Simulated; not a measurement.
**What strain does to CaHBr (P4/nmm)**

CaHBr (started from an entry of an open crystallographic database) with hydrogen sites as listed, relaxed with r2SCAN+rVV10. The symmetry is P4/nmm (No. 129, tetragonal); a = 3.834 Å, c = 7.867 Å in the conventional setting, 19.27 Å³ an atom. Around Ca lie 4 H at 2.31 Å and 4 Br at 3.01 Å; around H lie 4 Ca at 2.31 Å; around Br lie 4 Ca at 3.01 Å.

The axes x, y and z are those of this cell:
```yaml
crystal:
  lattice:
    - [3.83415, 0.00000, 0.00000]
    - [0.00000, 3.83415, 0.00000]
    - [0.00000, 0.00000, 7.86679]
  atoms:
    - { symbol: Ca, position: [0.00000, 0.50000, 0.16377] }
    - { symbol: Ca, position: [0.50000, 0.00000, 0.83623] }
    - { symbol: H, position: [0.00000, 0.00000, 0.00000] }
    - { symbol: H, position: [0.50000, 0.50000, 0.00000] }
    - { symbol: Br, position: [0.00000, 0.50000, 0.66992] }
    - { symbol: Br, position: [0.50000, 0.00000, 0.33008] }
```

Unstrained: The PBE gap is direct at Z: 3.898 eV. r2SCAN gives a direct gap of 4.447 eV at Z. HSE06 gives a direct gap of 5.185 eV at Z. The lowest empty level at M lies only 28 meV higher, so the place of the conduction bottom isn't settled. Meshes: PBE 6×6×4, r2SCAN 6×6×4, HSE06 4×4×2. Strains are changes of length per length. After each strain the atoms were relaxed again with r2SCAN+rVV10 in this cell and within any symmetry left, so distortions that break it or need a larger cell weren't tested; points keep the names that they have in the unstrained zone. (Simulation; spin polarisation is off.)

Changes of the least gap in eV (an overlap counts as a negative gap):
```json
{"strain": "uniaxial +0.46 % along x", "volume change (%)": "+0.5", "space group": "Pmmn", "PBE": "-0.003", "r2SCAN": "-0.003", "HSE06": "-0.002"}
{"strain": "biaxial -1.14 % in x and y, z held", "volume change (%)": "-2.3", "space group": "P4/nmm", "PBE": "+0.011", "r2SCAN": "+0.011", "HSE06": "+0.010"}
```

Uniaxial +0.46 % along x, other directions held. HSE06: the gap goes from 5.185 to 5.183 eV (-0.002 eV). Stress change with PBE, compression positive: xx -0.41, yy -0.09, zz -0.11 GPa.

Biaxial -1.14 % in x and y, z held. HSE06: the gap goes from 5.185 to 5.195 eV (+0.010 eV). Stress change with PBE, compression positive: xx +1.32, yy +1.32, zz +0.55 GPa.

Spin-orbit coupling is left out.

The meshes of the hybrids are coarse, so their gaps aren't converged to the digits shown.

Wall-clock times with 6 atoms in the input: PBE single point (3 runs), 2.1 to 3.2 s each; r2SCAN single point (3 runs), 4.5 to 6.7 s each; HSE06 single point (3 runs), 26 to 33 s each. They ran on 4 threads of Arm Neoverse V1. Launch command: `dft run input.yaml --threads 4 --pin off --max-ram 4608MiB --backend cpu --events-out ev --progress --plain --runs-dir out`. Each time covers all that its run computed. The hosts were shared, and the program was a development build.
